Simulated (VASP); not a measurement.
# Mg3Si (Pmm2) in VASP: equation of state

How stiff is Mg3Si in PBEsol, and what volume does it want? The cell is scaled to several volumes.

All numbers are computed with VASP 6.6.1; they aren't measurements. Logs are shortened: lines on timing, memory, paths and dates and some standing lists are left out, and cuts for length are marked.

**1. The structure**

It takes space group Pmm2 (No. 25, orthorhombic). Conventional cell: a = 3.127 Å, b = 4.935 Å, c = 5.196 Å, α = 90.00°, β = 90.00°, γ = 90.00°. Si (site symmetry mm2) is surrounded by 10 Mg at 2.98 to 3.05 Å and 2 Si at 3.13 Å. Mg (site symmetry mm2) is surrounded by 10 Mg at 2.97 to 3.13 Å and 2 Si at 2.98 Å. Around Mg (site symmetry mm2) lie 8 Mg at 2.97 to 3.13 Å and 4 Si at 3.04 Å. Around Mg (site symmetry mm2) lie 4 Si at 3.02 to 3.05 Å and 8 Mg at 3.04 to 3.13 Å.

The cell comes from a database or a generator and needn't be the stable form of this composition.

**2. Equation of state, PBEsol, 18.85 Å³/atom (volume scaled by 0.94)**

Input file INCAR:

```
  PREC = Accurate
  ENCUT = 520
  EDIFF = 1E-7
  ISMEAR = -1
  SIGMA = 0.05
  LREAL = False
  LASPH = True
  NELM = 60
  ALGO = Normal
  ISIF = 2
  LWAVE = False
  LCHARG = False
  GGA = PS
  NBANDS = 13
```

Input file KPOINTS:

```
regular mesh
0
Gamma
  9 6 5
```

Input file POSCAR:

```
Mg3Si
1.0
    3.0634116381      0.0000000000      0.0000000000
    0.0000000000      4.8344455270      0.0000000000
    0.0000000000      0.0000000000      5.0902595414
Si Mg
1 3
Direct
    0.5000000000      0.0000000000      0.1643670000
    0.5000000000      0.5000000000      0.8413820000
    0.0000000000      0.5000000000      0.3264760000
    0.0000000000      0.0000000000      0.6677750000
```

Potentials or basis: VASP PAW PBE potentials, release 64 (Si, Mg).

On the command line:

```
$ cat potpaw_PBE.64/Si/POTCAR potpaw_PBE.64/Mg/POTCAR > POTCAR
$ mpirun -np 1 vasp_std > vasp.out
```

OUTCAR:

```text
PREC = Accurate
   ENCUT = 520
   EDIFF = 1E-7
   ISMEAR = -1
   LREAL = False
   LASPH = True
   NELM = 60
   ISIF = 2
   GGA = PS

 Found     60 irreducible k-points:

 Following reciprocal coordinates:
            Coordinates               Weight
  0.000000  0.000000  0.000000      1.000000
  0.111111  0.000000  0.000000      2.000000
  0.222222  0.000000  0.000000      2.000000
  0.333333  0.000000  0.000000      2.000000
  0.444444  0.000000  0.000000      2.000000
  0.000000  0.166667  0.000000      2.000000
   k-points           NKPTS =     60   k-points in BZ     NKDIM =     60   number of bands    NBANDS=     13
   number of dos      NEDOS =    301   number of ions     NIONS =      4
   total plane-waves  NPLWV =  34560
   dimension x,y,z NGX =    24 NGY =   36 NGZ =   40
   dimension x,y,z NGXF=    48 NGYF=   72 NGZF=   80
   ions per type =               1   3
   NGX,Y,Z   is equivalent  to a cutoff of  13.02, 12.38, 13.06 a.u.
   NGXF,Y,Z  is equivalent  to a cutoff of  26.05, 24.76, 26.13 a.u.
 SYSTEM =  unknown system
   PREC   = accura    normal or accurate (medium, high low for compatibility)
   ISTART =      0    job   : 0-new  1-cont  2-samecut
   ICHARG =      2    charge: 1-file 2-atom 10-const
   ISPIN  =      1    spin polarized calculation?
   LNONCOLLINEAR =      F non collinear calculations
   LSORBIT =      F    spin-orbit coupling
   LASPH  =      T    aspherical Exc in radial PAW
   ENCUT  =  520.0 eV  38.22 Ry    6.18 a.u.   5.70  8.99  9.46*2*pi/ulx,y,z
   NELM   =     60;   NELMIN=  2; NELMDL= -5     # of ELM steps
   EDIFF  = 0.1E-06   stopping-criterion for ELM
   LREAL  =      F    real-space projection
   EDIFFG = 0.1E-05   stopping-criterion for IOM
   NSW    =      0    number of steps for IOM
   IBRION =     -1    ionic relax: 0-MD 1-quasi-New 2-CG
   NFREE  =      0    steps in history (QN), initial steepest desc. (CG)
   ISIF   =      2    stress and relaxation
   ISYM   =      2    0-nonsym 1-usesym 2-fastsym
   POTIM  = 0.5000    time-step for ionic-motion
   TEBEG  =    0.0;   TEEND  =   0.0 temperature during run
   PSTRESS=    0.0 pullay stress
   NELECT =      10.0000    total number of electrons
   NUPDOWN=      -1.0000    fix difference up-down
   EMIN   =  10.00;   EMAX   =-10.00  energy-range for DOS
   EFERMI =   0.00;   METHOD = LEGACY
   ISMEAR =    -1;   SIGMA  =   0.05  broadening in eV -4-tet -1-fermi 0-gaus
   EFERMI_NEDOS =   21; number of points for ismear=-14 and -15
   IALGO  =     38    algorithm
   IMIX   =      4    mixing-type and parameters
     AMIX     =   0.40;   BMIX     =  1.00
     AMIX_MAG =   1.60;   BMIX_MAG =  1.00
  volume/ion in A,a.u.               =      18.85       127.18
  Fermi-wavevector in a.u.,A,eV,Ry     =   0.834919  1.577768  9.484474  0.697089
  Thomas-Fermi vector in A             =   1.948390
   LORBIT       =      0    0 simple, 1 ext, 2 COOP (PROOUT), +10 PAW based schemes
   GGA     = PS    functional components
   LHFCALC =     F    Hartree Fock is set to
   AEXX    =    0.0000 exact exchange contribution
   IVDW    =     0    specifies the selected vdW correction
   LEPSILON=     F    determine dielectric tensor
   LRPA    =     F    only Hartree local field effects (RPA)
 non-spin polarized calculation
  energy-cutoff  :      520.00
  volume of cell :       75.39
 maximum number of plane-waves:      2060
 NGX is ok and might be reduce to    24
   NGX = 11   NGY = 17   NGZ = 19

 number of electron      10.0000000 magnetization

 Free energy of the ion-electron system (eV)
  ---------------------------------------------------
  ext. energy  EPLUGINS =         0.00000000
  ---------------------------------------------------
  free energy    TOTEN  =       -10.58133354 eV

  energy without entropy =      -10.56554706  energy(sigma->0) =      -10.57344030

 E-fermi :   4.5379     XC(G=0):  -9.4156

 val. band max:        4.5181526892   @ k =   0.1111   0.5000   0.2000
 cond. band min:       4.5431860872   @ k =   0.2222   0.3333   0.2000
 fundamental gap:      0.0250333980
 Fermi energy:         4.5379293943

 k-point     1 :       0.0000    0.0000    0.0000
  band No.  band energies     occupation
      1      -5.2702      2.00000
      2       0.4497      2.00000
      3       0.9659      2.00000
      4       1.2741      2.00000
      5       2.7472      2.00000
      6       6.5192      0.00000
      7       7.3636      0.00000
      8       7.5181      0.00000
      9       8.0409      0.00000
     10       8.7157      0.00000
     11      11.6029      0.00000
     12      14.3666      0.00000
     13      15.3022      0.00000

 k-point     2 :       0.1111    0.0000    0.0000
  band No.  band energies     occupation
      1      -5.0829      2.00000
      2       0.6363      2.00000
      3       1.1418      2.00000
      4       1.4451      2.00000
      5       2.9317      2.00000
      6       6.5335      0.00000
      7       6.6775      0.00000
      8       7.5202      0.00000
      9       7.6993      0.00000
     10       8.5476      0.00000
     11      12.2165      0.00000
     12      12.9807      0.00000
     13      13.1849      0.00000

 k-point     3 :       0.2222    0.0000    0.0000
  band No.  band energies     occupation
      1      -4.5270      2.00000
      2       1.1802      2.00000
      3       1.6632      2.00000
      4       1.9527      2.00000
      5       3.4681      2.00000
      6       4.0908      1.99974
      7       7.1157      0.00000
      8       7.9065      0.00000
      9       8.2380      0.00000
     10       8.3976      0.00000
     11      10.0389      0.00000
     12      10.6714      0.00000
     13      11.0356      0.00000

 k-point     4 :       0.3333    0.0000    0.0000
  band No.  band energies     occupation
      1      -3.6295      2.00000
      2       1.5192      2.00000
      3       2.4090      2.00000
      4       2.5014      2.00000
      5       2.7677      2.00000
      6       4.3329      1.96744
      7       6.9454      0.00000
      8       7.3640      0.00000
      9       7.5859      0.00000
     10       8.8849      0.00000
     11       8.9044      0.00000
     12       9.2882      0.00000
     13      10.1989      0.00000

 k-point     5 :       0.4444    0.0000    0.0000
  band No.  band energies     occupation
      1      -2.5438      2.00000
      2      -0.0744      2.00000
      3       3.4575      2.00000
      4       3.5185      2.00000
      5       3.7175      2.00000
      6       4.9833      0.00027
      7       5.4692      0.00000
      8       6.0689      0.00000
      9       6.2621      0.00000
     10       8.1262      0.00000
     11       9.5031      0.00000
     12      10.2814      0.00000
     13      10.4412      0.00000

 k-point     6 :       0.0000    0.1667    0.0000
  band No.  band energies     occupation
      1      -5.1441      2.00000
      2      -0.4415      2.00000
      3       1.0867      2.00000
      4       1.3707      2.00000
      5       4.0432      1.99990
      6       5.2636      0.00000
      7       5.9469      0.00000
      8       8.7770      0.00000
      9       9.1937      0.00000
     10       9.5128      0.00000
     11      11.8283      0.00000
     12      13.8202      0.00000
     13      14.8807      0.00000

 [... further k-points ...]

------------------------ aborting loop because EDIFF is reached ----------------------------------------

  FORCE on cell =-STRESS in cart. coord.  units (eV):
  Direction    XX          YY          ZZ          XY          YZ          ZX
  --------------------------------------------------------------------------------------
  -------------------------------------------------------------------------------------
  Total        0.5886659      0.7679826      1.2326719      0.0000000      0.0000000      0.0000000
  in kB       12.5108708     16.3218724     26.1978779      0.0000000      0.0000000      0.0000000
  external PRESSURE =      18.3435404 kB  Pullay stress =       0.0000000 kB

 VOLUME and BASIS-vectors are now :
 -----------------------------------------------------------------------------
  energy-cutoff  :      520.00
  volume of cell :       75.39
      direct lattice vectors                 reciprocal lattice vectors
     3.063411638  0.000000000  0.000000000     0.326433440  0.000000000  0.000000000
     0.000000000  4.834445527  0.000000000     0.000000000  0.206848954  0.000000000
     0.000000000  0.000000000  5.090259541     0.000000000  0.000000000  0.196453637

 POSITION                                       TOTAL-FORCE (eV/Angst)
 -----------------------------------------------------------------------------------
      1.53171      0.00000      0.83667         0.000000      0.000000      0.000315
      1.53171      2.41722      4.28285         0.000000      0.000000     -0.024724
      0.00000      2.41722      1.66185         0.000000      0.000000     -0.005811
      0.00000      0.00000      3.39915         0.000000      0.000000      0.030219
 -----------------------------------------------------------------------------------
    total drift:                               -0.000000      0.000000     -0.000243

  FREE ENERGIE OF THE ION-ELECTRON SYSTEM (eV)
  ---------------------------------------------------
  free  energy   TOTEN  =       -10.5813335401 eV

  energy  without entropy=      -10.5655470614  energy(sigma->0) =      -10.57344030
```

Run time: 41 s. Hardware: 1 thread of Intel Xeon Platinum 8488C (Sapphire Rapids), shared host; peak memory 0.2 GiB.

What came out:

| Property | Result |
| --- | --- |
| Free energy | -10.5813 eV |
| Pressure | 1.8 GPa |
| Largest force | 0.030 eV/Å |
| Band gap on the k mesh | none (metal or under the smearing width) |

Caveat: the PAW data sets were made with another functional, which shifts forces and pressure a little.

**3. Equation of state, PBEsol, 19.25 Å³/atom (volume scaled by 0.96)**

INCAR is that of step 2.

KPOINTS is that of step 2.

Input file POSCAR:

```
Mg3Si
1.0
    3.0849856703      0.0000000000      0.0000000000
    0.0000000000      4.8684920398      0.0000000000
    0.0000000000      0.0000000000      5.1261076207
Si Mg
1 3
Direct
    0.5000000000      0.0000000000      0.1643670000
    0.5000000000      0.5000000000      0.8413820000
    0.0000000000      0.5000000000      0.3264760000
    0.0000000000      0.0000000000      0.6677750000
```

Potentials or basis: VASP PAW PBE potentials, release 64 (Si, Mg).

On the command line:

```
$ cat potpaw_PBE.64/Si/POTCAR potpaw_PBE.64/Mg/POTCAR > POTCAR
$ mpirun -np 1 vasp_std > vasp.out
```

Wall time 56 s (1 thread of Intel Xeon Platinum 8488C (Sapphire Rapids), shared host); peak memory 0.21 GiB.

It converged, with:

```
Free energy            : -10.5941 eV
Pressure               : 0.7 GPa
Largest force          : 0.032 eV/Å
Band gap on the k mesh : none (metal or under the smearing width)
```

Caveat: the PAW data sets were made with another functional, which shifts forces and pressure a little.

**4. Equation of state, PBEsol, 19.65 Å³/atom (volume scaled by 0.98)**

INCAR is that of step 3.

KPOINTS is that of step 3.

Input file POSCAR:

```
Mg3Si
1.0
    3.1062621058      0.0000000000      0.0000000000
    0.0000000000      4.9020689080      0.0000000000
    0.0000000000      0.0000000000      5.1614612042
Si Mg
1 3
Direct
    0.5000000000      0.0000000000      0.1643670000
    0.5000000000      0.5000000000      0.8413820000
    0.0000000000      0.5000000000      0.3264760000
    0.0000000000      0.0000000000      0.6677750000
```

On the command line:

```
$ cat potpaw_PBE.64/Si/POTCAR potpaw_PBE.64/Mg/POTCAR > POTCAR
$ mpirun -np 1 vasp_std > vasp.out
```

It took 60 s on 1 thread of Intel Xeon Platinum 8488C (Sapphire Rapids), shared host; peak memory 0.21 GiB.

Results (log left out):

| Quantity | Value |
| --- | --- |
| Free energy | -10.5961 eV |
| Pressure | -0.3 GPa |
| Largest force | 0.033 eV/Å |
| Band gap on the k mesh | none (metal or under the smearing width) |

Caveat: the PAW data sets were made with another functional, which shifts forces and pressure a little.

**5. Equation of state, PBEsol, 20.45 Å³/atom (volume scaled by 1.02)**

INCAR is that of step 4.

KPOINTS is that of step 4.

Input file POSCAR:

```
Mg3Si
1.0
    3.1479618751      0.0000000000      0.0000000000
    0.0000000000      4.9678763432      0.0000000000
    0.0000000000      0.0000000000      5.2307508307
Si Mg
1 3
Direct
    0.5000000000      0.0000000000      0.1643670000
    0.5000000000      0.5000000000      0.8413820000
    0.0000000000      0.5000000000      0.3264760000
    0.0000000000      0.0000000000      0.6677750000
```

Potentials or basis: VASP PAW PBE potentials, release 64 (Si, Mg).

On the command line:

```
$ cat potpaw_PBE.64/Si/POTCAR potpaw_PBE.64/Mg/POTCAR > POTCAR
$ mpirun -np 1 vasp_std > vasp.out
```

OUTCAR:

```text
PREC = Accurate
   ENCUT = 520
   EDIFF = 1E-7
   ISMEAR = -1
   LREAL = False
   LASPH = True
   NELM = 60
   ISIF = 2
   GGA = PS

 Found     60 irreducible k-points:

 Following reciprocal coordinates:
            Coordinates               Weight
  0.000000  0.000000  0.000000      1.000000
  0.111111  0.000000  0.000000      2.000000
  0.222222  0.000000  0.000000      2.000000
  0.333333  0.000000  0.000000      2.000000
  0.444444  0.000000  0.000000      2.000000
[... 174 lines left out ...]

  FORCE on cell =-STRESS in cart. coord.  units (eV):
  Direction    XX          YY          ZZ          XY          YZ          ZX
  --------------------------------------------------------------------------------------
  -------------------------------------------------------------------------------------
  Total       -1.1542450     -1.1696038     -0.7709451      0.0000000      0.0000000      0.0000000
  in kB      -22.6070712    -22.9078886    -15.0997494      0.0000000      0.0000000      0.0000000
  external PRESSURE =     -20.2049031 kB  Pullay stress =       0.0000000 kB

 VOLUME and BASIS-vectors are now :
 -----------------------------------------------------------------------------
  energy-cutoff  :      520.00
  volume of cell :       81.80
      direct lattice vectors                 reciprocal lattice vectors
     3.147961875  0.000000000  0.000000000     0.317665855  0.000000000  0.000000000
     0.000000000  4.967876343  0.000000000     0.000000000  0.201293255  0.000000000
     0.000000000  0.000000000  5.230750831     0.000000000  0.000000000  0.191177143

 POSITION                                       TOTAL-FORCE (eV/Angst)
 -----------------------------------------------------------------------------------
      1.57398      0.00000      0.85976         0.000000      0.000000     -0.028421
      1.57398      2.48394      4.40106         0.000000      0.000000      0.001177
      0.00000      2.48394      1.70771         0.000000      0.000000     -0.008392
      0.00000      0.00000      3.49296         0.000000      0.000000      0.035636
 -----------------------------------------------------------------------------------
    total drift:                               -0.000000      0.000000      0.000133

  FREE ENERGIE OF THE ION-ELECTRON SYSTEM (eV)
  ---------------------------------------------------
  free  energy   TOTEN  =       -10.5724542321 eV

  energy  without entropy=      -10.5547206937  energy(sigma->0) =      -10.56358746
```

OSZICAR:

```text
N       E                     dE             d eps       ncg     rms          rms(c)
DAV:   1     0.626498275520E+01    0.62650E+01   -0.33314E+03  1560   0.583E+02
DAV:   2    -0.101214396480E+02   -0.16386E+02   -0.15540E+02  1992   0.725E+01
DAV:   3    -0.108225408986E+02   -0.70110E+00   -0.69234E+00  2045   0.123E+01
DAV:   4    -0.108277075257E+02   -0.51666E-02   -0.51658E-02  1828   0.137E+00
DAV:   5    -0.108277715836E+02   -0.64058E-04   -0.64058E-04  2031   0.150E-01    0.257E+00
DAV:   6    -0.106053244687E+02    0.22245E+00   -0.64515E-01  1810   0.249E+00    0.134E+00
DAV:   7    -0.105851982068E+02    0.20126E-01   -0.36920E-02  1925   0.860E-01    0.794E-01
DAV:   8    -0.105726718121E+02    0.12526E-01   -0.96986E-03  1810   0.432E-01    0.154E-01
DAV:   9    -0.105725120129E+02    0.15980E-03   -0.83572E-04  1978   0.118E-01    0.877E-02
DAV:  10    -0.105724546869E+02    0.57326E-04   -0.63784E-05  1875   0.378E-02    0.410E-03
DAV:  11    -0.105724538959E+02    0.79096E-06   -0.57948E-06  1870   0.112E-02    0.413E-03
DAV:  12    -0.105724542059E+02   -0.30996E-06   -0.38847E-07  1943   0.286E-03    0.119E-03
DAV:  13    -0.105724542321E+02   -0.26219E-07   -0.45529E-08  1010   0.992E-04
   1 F= -.10572454E+02 E0= -.10563587E+02  d E =-.177335E-01
```

Wall time 64 s (1 thread of Intel Xeon Platinum 8488C (Sapphire Rapids), shared host); peak memory 0.21 GiB.

What came out:

| Quantity | Value |
| --- | --- |
| Free energy | -10.5725 eV |
| Pressure | -2.0 GPa |
| Largest force | 0.036 eV/Å |
| Band gap on the k mesh | none (metal or under the smearing width) |

Caveat: the PAW data sets were made with another functional, which shifts forces and pressure a little.

**6. Equation of state, PBEsol, 20.85 Å³/atom (volume scaled by 1.04)**

INCAR is that of step 5.

KPOINTS is that of step 5.

Input file POSCAR:

```
Mg3Si
1.0
    3.1684037588      0.0000000000      0.0000000000
    0.0000000000      5.0001361845      0.0000000000
    0.0000000000      0.0000000000      5.2647176970
Si Mg
1 3
Direct
    0.5000000000      0.0000000000      0.1643670000
    0.5000000000      0.5000000000      0.8413820000
    0.0000000000      0.5000000000      0.3264760000
    0.0000000000      0.0000000000      0.6677750000
```

Potentials or basis: VASP PAW PBE potentials, release 64 (Si, Mg).

On the command line:

```
$ cat potpaw_PBE.64/Si/POTCAR potpaw_PBE.64/Mg/POTCAR > POTCAR
$ mpirun -np 1 vasp_std > vasp.out
```

It took 43 s on 1 thread of Intel Xeon Platinum 8488C (Sapphire Rapids), shared host; peak memory 0.22 GiB.

It converged, with:

```
Free energy            : -10.5485 eV
Pressure               : -2.8 GPa
Largest force          : 0.037 eV/Å
Band gap on the k mesh : none (metal or under the smearing width)
```

Caveat: the PAW data sets were made with another functional, which shifts forces and pressure a little.

**7. Equation of state, PBEsol, 21.25 Å³/atom (volume scaled by 1.06)**

INCAR is that of step 6.

KPOINTS is that of step 6.

Input file POSCAR:

```
Mg3Si
1.0
    3.1885852185      0.0000000000      0.0000000000
    0.0000000000      5.0319850443      0.0000000000
    0.0000000000      0.0000000000      5.2982518348
Si Mg
1 3
Direct
    0.5000000000      0.0000000000      0.1643670000
    0.5000000000      0.5000000000      0.8413820000
    0.0000000000      0.5000000000      0.3264760000
    0.0000000000      0.0000000000      0.6677750000
```

On the command line:

```
$ cat potpaw_PBE.64/Si/POTCAR potpaw_PBE.64/Mg/POTCAR > POTCAR
$ mpirun -np 1 vasp_std > vasp.out
```

It took 54 s on 1 thread of Intel Xeon Platinum 8488C (Sapphire Rapids), shared host; peak memory 0.22 GiB.

It converged, with:

```
Free energy            : -10.5176 eV
Pressure               : -3.4 GPa
Largest force          : 0.039 eV/Å
Band gap on the k mesh : none (metal or under the smearing width)
```

Caveat: the PAW data sets were made with another functional, which shifts forces and pressure a little.

**8. Equation of state, PBEsol**

Potentials or basis: VASP PAW PBE potentials, release 64 (Si, Mg).

No new run: the results of the series are fitted here.

Results:

```
Equilibrium volume                        : 19.53 Å³/atom
Bulk modulus at fixed shape and positions : 48 GPa
Pressure derivative of the bulk modulus   : 4.1
```

Energy against volume, from the lowest point:
```csv
volume (Å³/atom),energy (meV/atom)
18.847,3.70
19.248,0.52
19.649,0.00
20.050,1.88
20.451,5.92
20.852,11.89
21.252,19.62
```

Caveat: the cell was scaled at fixed shape and fractional positions, which overstates the stiffness of a crystal with free parameters, most of all of layers and chains; the PAW data sets were made with another functional, which shifts forces and pressure a little.
